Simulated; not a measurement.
A plane-wave DFT run (scalar-relativistic PAW potentials unless the input names others): input and command.

```yaml
crystal:
  lattice:
    - [3.7565103964, 0.0, 0.0]
    - [0.0, 5.3125079497, 0.0]
    - [0.0, 0.0, 24.6347655945]
  atoms:
    - { symbol: Co, position: [0.5, 0.5, 0.3450408313] }
    - { symbol: Si, position: [0.0, 0.75, 0.3450408313] }
    - { symbol: Si, position: [0.0, 0.25, 0.3450408313] }
    - { symbol: Co, position: [0.0, 0.0, 0.4212849178] }
    - { symbol: Si, position: [0.5, 0.25, 0.4212849178] }
    - { symbol: Si, position: [0.5, 0.75, 0.4212849178] }
    - { symbol: Co, position: [0.5, 0.5, 0.4968790201] }
    - { symbol: Si, position: [0.0, 0.7520075772, 0.4984957587] }
    - { symbol: Si, position: [0.0, 0.2479924228, 0.4984957587] }
    - { symbol: Co, position: [0.0, 0.0, 0.5745077798] }
    - { symbol: Si, position: [0.5, 0.2493189577, 0.5717684648] }
    - { symbol: Si, position: [0.5, 0.7506810423, 0.5717684648] }
    - { symbol: Ni, position: [0.25, 0.0, 0.649519463], spin: 2.0 }
basis:
  ecutwfc: 420
kpoints:
  mp_grid: { grid: [8, 6, 1] }
hamiltonian:
  xc: pbesol
scf:
  occupations: { method: gaussian, width: 0.1 }
  max_iter: 2
output:
  forces: true
  eigenvalues: true
magnetization:
  spin_polarized: true
efield:
  axis: 3
  dipole_correction: true
  ramp_width: 0.04
```

```bash
dft run input.yaml --threads 4 --pin off --max-ram 10240MiB --backend cpu --events-out ev --progress --plain --runs-dir out
```

Abridged log:
```
Pseudopotentials: kind: paw
Pseudopotential: Co, paw, valence charge 17, recommended cutoff 420 eV (normal)
Pseudopotential: Si, paw, valence charge 4, recommended cutoff 420 eV (normal)
Pseudopotential: Ni, paw, valence charge 18, recommended cutoff 420 eV (normal)
Functional definition: PBEsol
Crystal: 13 atoms, lattice volume = 491.623 Å³
Basis set: ecut = 420 eV, 9615 PW (Γ), exchange–correlation on 54×72×360 points (8 copies of the dense FFT grid, shifted against one another)
Bands: 73, of which v1, the nominal top of the filled ones, is band 59 counted from 1 (58 counted from 0)
Symmetry: 2 space group operations
k-points: 20 of 48 (time reversal used)
Initial density: superposition of atomic densities (neutral atoms: chi_scale 0, normalization atom)
Starting moments: Σ|m| = 2 μB on 1 of 13 sites
Initial wavefunctions: pseudopotential atomic-orbital guess
Functional: x = pbesol(κ = 0.804, μ = 0.12345679), c = pbesol(β = 0.046)
SCF iter   1: F=—  HF=-31143.347402 eV  |F-HF|=—  |Δ(HF+E_count)|=         —  Δρ=2.78e-2 (↑2.22e-2 ↓2.78e-2) dr2=2.29e1  dr2_m=8.44e-1  M=1.868 μB ∫|m|=2.012 μB  β_m=1.00  ethr=3.10e-3  p=0.000 e·Å  D=9.72e-7 V/Å  ΔV_dip= 0.00 eV  dr2_dipole=1.25e0  V_vac-E_F(+/−)=7.12/7.12 eV  ⟨swp⟩=12.2  Hψ=39103  notcnv=0
Mixer restart at iter 1: flushing history
efield: sawtooth ramp at fractional position 0.9773 (placed from the atoms, in the widest stretch of the axis that holds none; the zero of the levels goes with the place), width 0.0400; the density the first Hamiltonian is built on has a dipole p = 0.000 e·Å; the dipole correction subtracts the counter field D = 9.72e-7 V/Å, which shifts the + side's vacuum level by  0.00 eV against the − side's; the planar-averaged density in the ramp window peaks in size at 4.6e-6 e/Å³
spin=Collinear: LDOS preconditioning applied to the charge; magnetization (m = ρ↑ − ρ↓) channel mixes plain (no charge-response kernel on spin).
SCF iter   2: F=—  HF=-31142.045891 eV  |F-HF|=—  |Δ(HF+E_count)|=    1.30e0  Δρ=1.26e-2 (↑1.26e-2 ↓1.08e-2) dr2=3.47e0  dr2_m=1.83e-1  M=1.611 μB ∫|m|=1.798 μB  β_m=0.39  ethr=3.10e-3  p=0.147 e·Å  D=5.40e-2 V/Å  ΔV_dip=-1.33 eV  dr2_dipole=6.72e-3  V_vac-E_F(+/−)=4.79/6.12 eV  ⟨swp⟩=14.2  Hψ=29975  notcnv=0
density mixer auto → msr1: a metal under ldos (density of states about μ 1.52 of a free-electron gas's, 88 screened modes)
WARN: efield: at this solve's end the planar-averaged density reaches -2.17e-5 e/Å³ inside the ramp window [0.9367, 0.0579] (bound 1e-5 e/Å³); by the running means of the window's planes the mean density over a ramp is at most 1.41e-5 e/Å³, which is held to the bound (the quickstart, § The vacuum guard, A window that rings); the window's nearer edge stands 7.07 Å from this solve's nearest atom along the axis. Its work functions, free energy, forces, stress, dipole, levels and responses can be off, and this figure does not tell by how much. A short vacuum, a low `basis.ecutwfc` or `basis.ecutrh ...
```

What is wrong with this input?

The fault is too few SCF iterations (scf.max_iter: not typed → 2, the first being the value of the sound run). Setting it back cures it. The log, from which this was withheld above, says: «Error: did not converge after 2 iterations: dr2 = 3.47e0 (threshold 1.00e-7), under the density mixer `msr1`, the choice of which `scf.mixing.algorithm: auto` left to the run (`scf.mixing.algorithm: msr1` with `scf.mixing.negative_modes: turned` runs it from the first mix; on a metal `scf.mixing.preconditioner: ldos` does); raise `scf.max_iter`, which need not help a stalled SCF …» The run stopped without converging. A reference run on usual settings, whose relaxation ended at this geometry, converged, and the end of its own relaxation has largest force 1.926 eV/Å (on an atom or along a direction that it held fixed), no gap on the mesh.

The run took 34 s on 4 threads of Arm Neoverse V2 (shared host), peak memory 1.7 GiB.